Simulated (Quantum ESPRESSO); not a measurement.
# WN2 (P-6m2) in Quantum ESPRESSO: equation of state, part 2 of 2

Quantum ESPRESSO 7.5. Earlier steps stand in the parts before.

### 4 Single point, PBE, 9.39 Å³/atom

File pw.in:

```
&CONTROL
  calculation = 'scf'
  prefix = 'pwscf'
  outdir = './tmp'
  pseudo_dir = './pseudo'
  tprnfor = .true.
  tstress = .true.
  disk_io = 'nowf'
/
&SYSTEM
  ibrav = 0
  nat = 3
  ntyp = 2
  ecutwfc = 60
  ecutrho = 480
  nbnd = 19
  occupations = 'smearing'
  smearing = 'fd'
  degauss = 0.00367493
/
&ELECTRONS
  conv_thr = 6d-10
  electron_maxstep = 120
  mixing_beta = 0.5
/
ATOMIC_SPECIES
W    183.8400 W_pbe_v1.2.uspp.F.UPF
N     14.0070 N.pbe-n-radius_5.UPF
CELL_PARAMETERS angstrom
   2.8968378991    0.0000000000    0.0000000000
  -1.4484189495    2.5087352112    0.0000000000
   0.0000000000    0.0000000000    3.8749260033
ATOMIC_POSITIONS crystal
W      0.6666666667    0.3333333333    0.5000000000
N      0.0000000000    0.0000000000    0.1817509600
N      0.0000000000    0.0000000000    0.8182490400
K_POINTS automatic
10 10 7 0 0 0
```

Potentials or basis: SSSP 1.3 efficiency PBE.

On the command line:

```sh
OMP_NUM_THREADS=1 pw.x -in pw.in > pw.out
```

pw.out:

```text
This program is part of the open-source Quantum ESPRESSO suite
     for quantum simulation of materials; please cite
         "P. Giannozzi et al., J. Phys.:Condens. Matter 21 395502 (2009);
         "P. Giannozzi et al., J. Phys.:Condens. Matter 29 465901 (2017);
         "P. Giannozzi et al., J. Chem. Phys. 152 154105 (2020);
     in publications or presentations arising from this work. More details at

     Message from routine setup:
     using ibrav=0 with symmetry is DISCOURAGED, use correct ibrav instead

     G-vector sticks info
     --------------------
     sticks:   dense  smooth     PW     G-vecs:    dense   smooth      PW
     Sum        1003     499    151                33645    11947    2017

     Using Slab Decomposition

     bravais-lattice index     =            0
     lattice parameter (alat)  =       5.4742  a.u.
     unit-cell volume          =     190.0374 (a.u.)^3
     number of atoms/cell      =            3
     number of atomic types    =            2
     number of electrons       =        24.00
[... 548 lines left out ...]
    11.7819  13.8614  15.0950  17.8967  19.5452  20.7473  22.8592  23.8416
    27.1407  29.5428  30.2788

     the Fermi energy is    18.7019 ev

!    total energy              =    -199.58264704 Ry
     estimated scf accuracy    <          3.5E-10 Ry
     smearing contrib. (-TS)   =      -0.00000000 Ry
     internal energy E=F+TS    =    -199.58264704 Ry

     The total energy is F=E-TS. E is the sum of the following terms:
     one-electron contribution =     -21.39707045 Ry
     hartree contribution      =      26.12389888 Ry
     xc contribution           =     -52.26860051 Ry
     ewald contribution        =    -152.04087496 Ry

     convergence has been achieved in   9 iterations

     negative rho (up, down):  6.887E-02 0.000E+00

     Forces acting on atoms (cartesian axes, Ry/au):

     atom    1 type  1   force =    -0.00000000   -0.00000000    0.00000000
     atom    2 type  2   force =     0.00000000   -0.00000000   -0.00988509
     atom    3 type  2   force =    -0.00000000   -0.00000000    0.00988509

     Total force =     0.013980     Total SCF correction =     0.000017

     Computing stress (Cartesian axis) and pressure

     negative rho (up, down):  6.887E-02 0.000E+00
          total   stress  (Ry/bohr**3)                   (kbar)     P=      117.04
   0.00073102  -0.00000000   0.00000000          107.54       -0.00        0.00
  -0.00000000   0.00073102   0.00000000           -0.00      107.54        0.00
  -0.00000000   0.00000000   0.00092487           -0.00        0.00      136.05

=------------------------------------------------------------------------------=
   JOB DONE.
=------------------------------------------------------------------------------=
```

Wall time 34 s (1 thread of Arm Neoverse V1, shared host); peak memory 0.29 GiB.

What came out:

* Free energy: -2715.4602 eV
* Pressure: 11.7 GPa
* Largest force: 0.254 eV/Å
* Band gap on the k mesh: 1.65 eV, direct

Caveat: spin-orbit coupling is left out, which moves the levels of the heavy elements; an odd mesh through Γ misses points on the zone boundary, where band edges often lie.

### 5 Single point, PBE, 9.58 Å³/atom

pw.in: that of step 4 with these lines changed.

```diff
@@ -29,5 +29,5 @@
 CELL_PARAMETERS angstrom
-   2.8968378991    0.0000000000    0.0000000000
-  -1.4484189495    2.5087352112    0.0000000000
-   0.0000000000    0.0000000000    3.8749260033
+   2.9164117219    0.0000000000    0.0000000000
+  -1.4582058609    2.5256866390    0.0000000000
+   0.0000000000    0.0000000000    3.9011087300
 ATOMIC_POSITIONS crystal
```

On the command line:

```sh
OMP_NUM_THREADS=1 pw.x -in pw.in > pw.out
```

It took 34 s on 1 thread of Arm Neoverse V1, shared host; peak memory 0.29 GiB.

Results (log left out):

- Free energy: -2715.4889 eV
- Pressure: 3.6 GPa
- Largest force: 0.158 eV/Å
- Band gap on the k mesh: 1.58 eV, direct

Caveat: spin-orbit coupling is left out, which moves the levels of the heavy elements; an odd mesh through Γ misses points on the zone boundary, where band edges often lie.

### 6 Single point, PBE, 9.77 Å³/atom

pw.in: that of step 5 with these lines changed.

```diff
@@ -29,5 +29,5 @@
 CELL_PARAMETERS angstrom
-   2.9164117219    0.0000000000    0.0000000000
-  -1.4582058609    2.5256866390    0.0000000000
-   0.0000000000    0.0000000000    3.9011087300
+   2.9357262697    0.0000000000    0.0000000000
+  -1.4678631348    2.5424135280    0.0000000000
+   0.0000000000    0.0000000000    3.9269446401
 ATOMIC_POSITIONS crystal
```

Potentials or basis: SSSP 1.3 efficiency PBE.

On the command line:

```sh
OMP_NUM_THREADS=1 pw.x -in pw.in > pw.out
```

Wall time 37 s (1 thread of Arm Neoverse V1, shared host); peak memory 0.3 GiB.

Results (log left out):

```yaml
Free_energy: -2715.4901 eV
Pressure: -3.6 GPa
Largest_force: 0.069 eV/Å
Band_gap_on_the_k_mesh: 1.50 eV, direct
```

Caveat: spin-orbit coupling is left out, which moves the levels of the heavy elements; an odd mesh through Γ misses points on the zone boundary, where band edges often lie.

### 7 Single point, PBE, 9.96 Å³/atom

pw.in: that of step 6 with these lines changed.

```diff
@@ -29,5 +29,5 @@
 CELL_PARAMETERS angstrom
-   2.9357262697    0.0000000000    0.0000000000
-  -1.4678631348    2.5424135280    0.0000000000
-   0.0000000000    0.0000000000    3.9269446401
+   2.9547899615    0.0000000000    0.0000000000
+  -1.4773949807    2.5589231694    0.0000000000
+   0.0000000000    0.0000000000    3.9524449951
 ATOMIC_POSITIONS crystal
```

On the command line:

```sh
OMP_NUM_THREADS=1 pw.x -in pw.in > pw.out
```

Run time: 37 s. Hardware: 1 thread of Arm Neoverse V1, shared host; peak memory 0.3 GiB.

It converged, with:

| Property | Result |
| --- | --- |
| Free energy | -2715.4666 eV |
| Pressure | -10.1 GPa |
| Largest force | 0.013 eV/Å |
| Band gap on the k mesh | 1.44 eV, direct |

Caveat: spin-orbit coupling is left out, which moves the levels of the heavy elements; an odd mesh through Γ misses points on the zone boundary, where band edges often lie.

### 8 Single point, PBE, 10.15 Å³/atom

pw.in: that of step 7 with these lines changed.

```diff
@@ -29,5 +29,5 @@
 CELL_PARAMETERS angstrom
-   2.9547899615    0.0000000000    0.0000000000
-  -1.4773949807    2.5589231694    0.0000000000
-   0.0000000000    0.0000000000    3.9524449951
+   2.9736107871    0.0000000000    0.0000000000
+  -1.4868053935    2.5752224825    0.0000000000
+   0.0000000000    0.0000000000    3.9776204828
 ATOMIC_POSITIONS crystal
```

On the command line:

```sh
OMP_NUM_THREADS=1 pw.x -in pw.in > pw.out
```

Run time: 38 s. Hardware: 1 thread of Arm Neoverse V1, shared host; peak memory 0.31 GiB.

The run converged. Its results:

- Free energy: -2715.4210 eV
- Pressure: -15.9 GPa
- Largest force: 0.090 eV/Å
- Band gap on the k mesh: 1.37 eV, direct

Caveat: spin-orbit coupling is left out, which moves the levels of the heavy elements; an odd mesh through Γ misses points on the zone boundary, where band edges often lie.

### 9 Equation of state, PBE

Potentials or basis: SSSP 1.3 efficiency PBE.

This step only gathers the single runs of the series.

Results:

| Item | Value |
| --- | --- |
| Equilibrium volume | 9.68 Å³/atom |
| Bulk modulus at fixed shape and positions | 364 GPa |
| Pressure derivative of the bulk modulus | 4.4 |

Energy against volume, from the lowest point:
```tsv
volume (Å³/atom)	energy (meV/atom)
9.004	60.75
9.195	29.68
9.387	9.94
9.578	0.39
9.770	0.00
9.962	7.81
10.153	23.01
```

Caveat: the cell was scaled at fixed shape and fractional positions, which overstates the stiffness of a crystal with free parameters, most of all of layers and chains. The run has no spin-orbit coupling, so splittings on W are missing.
